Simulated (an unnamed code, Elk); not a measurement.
Files that Elk wrote for AgI, in atomic units. Level of theory: DFT, PBE, all-electron APW+lo, Dirac cores, scalar-relativistic bands (Elk 11.2.3 with local patches).

```
CELL_PARAMETERS angstrom
4.58000 0.00000 0.00000
0.00000 4.58000 0.00000
0.00000 0.00000 6.00000
ATOMIC_POSITIONS crystal
Ag 0.00000 0.00000 0.00000
Ag 0.50000 0.50000 0.00000
I 0.50000 0.00000 0.30000
I 0.00000 0.50000 0.70000
```

The cell is COD entry 1509387, as deposited and not checked against the literature; nothing was relaxed.

Settings: a Γ-centred 5×5×4 k mesh, Fermi–Dirac smearing of 0.0136 eV, R·Kmax = 8 on the mean sphere radius, lmax = 10, no spin polarisation; the unnamed code's LAPW agrees with Elk's plain run of this crystal within 0.15 eV in the gap (where the two part, Elk's levels and gaps are left out).

LINENGY.OUT

```
Species : 1 (Ag), atom : 1
 APW functions :
  l = 0, energy derivative = 0 :   0.1500000000    
  l = 1, energy derivative = 0 :   0.1500000000    
  l = 2, energy derivative = 0 :   0.1500000000    
  l = 3, energy derivative = 0 :   0.1500000000    
  l = 4, energy derivative = 0 :   0.1500000000    
  l = 5, energy derivative = 0 :   0.1500000000    
  l = 6, energy derivative = 0 :   0.1500000000    
  l = 7, energy derivative = 0 :   0.1500000000    
  l = 8, energy derivative = 0 :   0.1500000000    
  l = 9, energy derivative = 0 :   0.1500000000    
  l = 10, energy derivative = 0 :   0.1500000000    
 local-orbital functions :
  l.o. = 1, l = 0, energy derivative = 0 :   0.1500000000    
  l.o. = 1, l = 0, energy derivative = 1 :   0.1500000000    
  l.o. = 2, l = 1, energy derivative = 0 :   0.1500000000    
  l.o. = 2, l = 1, energy derivative = 1 :   0.1500000000    
  l.o. = 3, l = 2, energy derivative = 0 :   0.1500000000    
  l.o. = 3, l = 2, energy derivative = 1 :   0.1500000000    
  l.o. = 4, l = 0, energy derivative = 0 :   0.1500000000    
  l.o. = 4, l = 0, energy derivative = 0 :   -3.209790896    
  l.o. = 5, l = 1, energy derivative = 0 :   0.1500000000    
  l.o. = 5, l = 1, energy derivative = 0 :   -1.868438302    
  l.o. = 6, l = 2, energy derivative = 0 :   0.1500000000    
  l.o. = 6, l = 2, energy derivative = 0 :   0.3554429133E-01
Species : 1 (Ag), atom : 2
 APW functions :
  l = 0, energy derivative = 0 :   0.1500000000    
  l = 1, energy derivative = 0 :   0.1500000000    
  l = 2, energy derivative = 0 :   0.1500000000    
  l = 3, energy derivative = 0 :   0.1500000000    
  l = 4, energy derivative = 0 :   0.1500000000    
  l = 5, energy derivative = 0 :   0.1500000000    
  l = 6, energy derivative = 0 :   0.1500000000    
  l = 7, energy derivative = 0 :   0.1500000000    
  l = 8, energy derivative = 0 :   0.1500000000    
  l = 9, energy derivative = 0 :   0.1500000000    
  l = 10, energy derivative = 0 :   0.1500000000    
 local-orbital functions :
  l.o. = 1, l = 0, energy derivative = 0 :   0.1500000000    
  l.o. = 1, l = 0, energy derivative = 1 :   0.1500000000    
  l.o. = 2, l = 1, energy derivative = 0 :   0.1500000000    
  l.o. = 2, l = 1, energy derivative = 1 :   0.1500000000    
  l.o. = 3, l = 2, energy derivative = 0 :   0.1500000000    
  l.o. = 3, l = 2, energy derivative = 1 :   0.1500000000    
  l.o. = 4, l = 0, energy derivative = 0 :   0.1500000000    
  l.o. = 4, l = 0, energy derivative = 0 :   -3.209790896    
  l.o. = 5, l = 1, energy derivative = 0 :   0.1500000000    
  l.o. = 5, l = 1, energy derivative = 0 :   -1.868438302    
  l.o. = 6, l = 2, energy derivative = 0 :   0.1500000000    
  l.o. = 6, l = 2, energy derivative = 0 :   0.3554429133E-01
Species : 2 (I), atom : 1
 APW functions :
  l = 0, energy derivative = 0 :   0.1500000000    
  l = 1, energy derivative = 0 :   0.1500000000    
  l = 2, energy derivative = 0 :   0.1500000000    
  l = 3, energy derivative = 0 :   0.1500000000    
  l = 4, energy derivative = 0 :   0.1500000000    
  l = 5, energy derivative = 0 :   0.1500000000    
  l = 6, energy derivative = 0 :   0.1500000000    
  l = 7, energy derivative = 0 :   0.1500000000    
  l = 8, energy derivative = 0 :   0.1500000000    
  l = 9, energy derivative = 0 :   0.1500000000    
  l = 10, energy derivative = 0 :   0.1500000000    
 local-orbital functions :
  l.o. = 1, l = 0, energy derivative = 0 :   0.1500000000    
  l.o. = 1, l = 0, energy derivative = 1 :   0.1500000000    
  l.o. = 2, l = 1, energy derivative = 0 :   0.1500000000    
  l.o. = 2, l = 1, energy derivative = 1 :   0.1500000000    
  l.o. = 3, l = 2, energy derivative = 0 :   0.1500000000    
  l.o. = 3, l = 2, energy derivative = 1 :   0.1500000000    
  l.o. = 4, l = 2, energy derivative = 0 :   0.1500000000    
  l.o. = 4, l = 2, energy derivative = 0 :   -1.520623432    
  l.o. = 5, l = 0, energy derivative = 0 :   0.1500000000    
  l.o. = 5, l = 0, energy derivative = 0 :  -0.1795039251    
Species : 2 (I), atom : 2
 APW functions :
  l = 0, energy derivative = 0 :   0.1500000000    
  l = 1, energy derivative = 0 :   0.1500000000    
  l = 2, energy derivative = 0 :   0.1500000000    
  l = 3, energy derivative = 0 :   0.1500000000    
  l = 4, energy derivative = 0 :   0.1500000000    
  l = 5, energy derivative = 0 :   0.1500000000    
  l = 6, energy derivative = 0 :   0.1500000000    
  l = 7, energy derivative = 0 :   0.1500000000    
  l = 8, energy derivative = 0 :   0.1500000000    
  l = 9, energy derivative = 0 :   0.1500000000    
  l = 10, energy derivative = 0 :   0.1500000000    
 local-orbital functions :
  l.o. = 1, l = 0, energy derivative = 0 :   0.1500000000    
  l.o. = 1, l = 0, energy derivative = 1 :   0.1500000000    
  l.o. = 2, l = 1, energy derivative = 0 :   0.1500000000    
  l.o. = 2, l = 1, energy derivative = 1 :   0.1500000000    
  l.o. = 3, l = 2, energy derivative = 0 :   0.1500000000    
  l.o. = 3, l = 2, energy derivative = 1 :   0.1500000000    
  l.o. = 4, l = 2, energy derivative = 0 :   0.1500000000    
  l.o. = 4, l = 2, energy derivative = 0 :   -1.520623432    
  l.o. = 5, l = 0, energy derivative = 0 :   0.1500000000    
  l.o. = 5, l = 0, energy derivative = 0 :  -0.1795039251
```

EVALCORE.OUT

```
Species :    1 (Ag), atom :    1
 n =  1, l =  0, k =  1 :   -930.0732235    
 n =  2, l =  0, k =  1 :   -136.6714546    
 n =  2, l =  1, k =  1 :   -126.9859130    
 n =  2, l =  1, k =  2 :   -120.5422914    
 n =  3, l =  0, k =  1 :   -24.82934556    
 n =  3, l =  1, k =  1 :   -20.97695789    
 n =  3, l =  1, k =  2 :   -19.83968829    
 n =  3, l =  2, k =  2 :   -13.02195488    
 n =  3, l =  2, k =  3 :   -12.79291848    
Species :    1 (Ag), atom :    2
 n =  1, l =  0, k =  1 :   -930.0732235    
 n =  2, l =  0, k =  1 :   -136.6714546    
 n =  2, l =  1, k =  1 :   -126.9859130    
 n =  2, l =  1, k =  2 :   -120.5422914    
 n =  3, l =  0, k =  1 :   -24.82934556    
 n =  3, l =  1, k =  1 :   -20.97695789    
 n =  3, l =  1, k =  2 :   -19.83968829    
 n =  3, l =  2, k =  2 :   -13.02195488    
 n =  3, l =  2, k =  3 :   -12.79291848    
Species :    2 (I), atom :    1
 n =  1, l =  0, k =  1 :   -1210.976076    
 n =  2, l =  0, k =  1 :   -186.7655253    
 n =  2, l =  1, k =  1 :   -175.2058705    
 n =  2, l =  1, k =  2 :   -164.2272291    
 n =  3, l =  0, k =  1 :   -37.43846210    
 n =  3, l =  1, k =  1 :   -32.66068022    
 n =  3, l =  1, k =  2 :   -30.59453794    
 n =  3, l =  2, k =  2 :   -22.18050279    
 n =  3, l =  2, k =  3 :   -21.74604335    
 n =  4, l =  0, k =  1 :   -6.305806008    
 n =  4, l =  1, k =  1 :   -4.638860577    
 n =  4, l =  1, k =  2 :   -4.236659521    
Species :    2 (I), atom :    2
 n =  1, l =  0, k =  1 :   -1210.976076    
 n =  2, l =  0, k =  1 :   -186.7655253    
 n =  2, l =  1, k =  1 :   -175.2058705    
 n =  2, l =  1, k =  2 :   -164.2272291    
 n =  3, l =  0, k =  1 :   -37.43846210    
 n =  3, l =  1, k =  1 :   -32.66068022    
 n =  3, l =  1, k =  2 :   -30.59453794    
 n =  3, l =  2, k =  2 :   -22.18050279    
 n =  3, l =  2, k =  3 :   -21.74604335    
 n =  4, l =  0, k =  1 :   -6.305806008    
 n =  4, l =  1, k =  1 :   -4.638860577    
 n =  4, l =  1, k =  2 :   -4.236659521
```

Problem. The reference level, the valence-band top, lies at 0.12129 Ha. How far below it, in eV, is the 3p3/2 level of the first atom?

Solution. 543.17 eV.

Wall time with 4 atoms in the input: unnamed code, 39 s on one thread of Intel Xeon 6975P-C (Granite Rapids). Some hosts were shared, and the unnamed code was a development build.
